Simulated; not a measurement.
## CaF2: the effect of functional

Crystal: CaF2.

```
CELL_PARAMETERS angstrom
3.67303 0.00000 0.00000
0.00000 3.67303 0.00000
0.00000 0.00000 2.96118
ATOMIC_POSITIONS crystal
Ca 0.00000 0.00000 0.50000
F 0.50000 0.00000 0.00000
F 0.00000 0.50000 0.00000
```

The cell comes from a database or a generator and needn't be the stable form of this composition.

The cell isn't the ideal one: volume scaled by 0.94.

Alike in all runs:

```yaml
Program: an electronic-structure code
Task: single point
Potentials_or_basis: all-electron LAPW, scalar-relativistic
Basis_error_allowed: 0.002 eV/atom
k_mesh: 7 × 7 × 9
Occupations: fermi-dirac, width 0.05 eV
Spin: no spin polarisation
```

One run gave: gap on the mesh 4.95 eV; pressure -3.8 GPa. Which functional did it use?
A. PBEsol
B. LDA
C. r2SCAN

B.

```csv
functional,cutoff,gap on the mesh (eV),pressure (GPa)
LDA,241 eV (chosen from the basis error),4.95,-3.8
PBEsol,242 eV (chosen from the basis error),5.10,0.8
r2SCAN,241 eV (chosen from the basis error),5.87,1.8
```

Caveats: an odd mesh through Γ misses points on the zone boundary, where band edges often lie.

Wall times with 3 atoms in the input: LDA single point, 5.3 s; PBEsol single point, 5.6 s; r2SCAN single point, 6.8 s. They ran on 2 threads of Arm Neoverse V1. This isn't a like-for-like benchmark. The hosts were shared, so the times are rough. The program was a development build.
